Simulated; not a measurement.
# Straining PtSe₂

Method: DFT r2SCAN, scalar-relativistic, plane waves, PAW. Run with 500 eV cutoff, 12×12×6 k-mesh, Gaussian smearing of 0.02 eV, no spin polarisation.

The relaxed crystal:

```
Pt Se
1.0
     3.71748    0.00000    0.00000
    -1.85874    3.21943    0.00000
     0.00000    0.00000    5.82185
Pt Se
1 2
Direct
  0.00000 0.00000 0.00000
  0.66667 0.33333 0.77479
  0.33333 0.66667 0.22521
```

Deformation: shear that moves c along a by the strain times its height over the a-b plane, the cell held and the atoms relaxed, all within the symmetry that the strain leaves. Energies are extrapolated to zero smearing. Gaps are generalised Kohn–Sham gaps over the whole zone.

Spin-orbit coupling is left out, which matters for the bands and energies of heavy elements.

```
strain (%)  ΔE (meV/atom) a (Å) b (Å) c (Å) gap (eV)
      +0.0            0.0  3.717  3.717  5.822      0.54
      +1.0            0.1  3.717  3.717  5.822      0.53
      +2.0            0.2  3.717  3.717  5.823      0.52
      +3.0            0.5  3.717  3.717  5.824      0.50
      +4.0            0.8  3.717  3.717  5.827      0.49
      +6.0            1.9  3.717  3.717  5.832      0.45
```

Task: What stiffness (1/V) d²E/dε² at zero strain does a cubic fit over all points give?

Result: A cubic fit gives (1/V) d²E/dε² = 7 GPa at zero strain (the shear constant for this plane and direction).

Cost: 12 of the runs behind this (inputs of 3 atoms) took 26 s to 6.7 min of wall time each (median 3.5 min), on one thread of Arm Neoverse V2 or Intel Xeon at 2.7 GHz. Of these: r2SCAN single point, 26 s; r2SCAN relaxation (5 runs), 4.2 to 6.7 min each. This isn't a like-for-like benchmark. The hosts were shared, so the times are rough. The program was a development build.
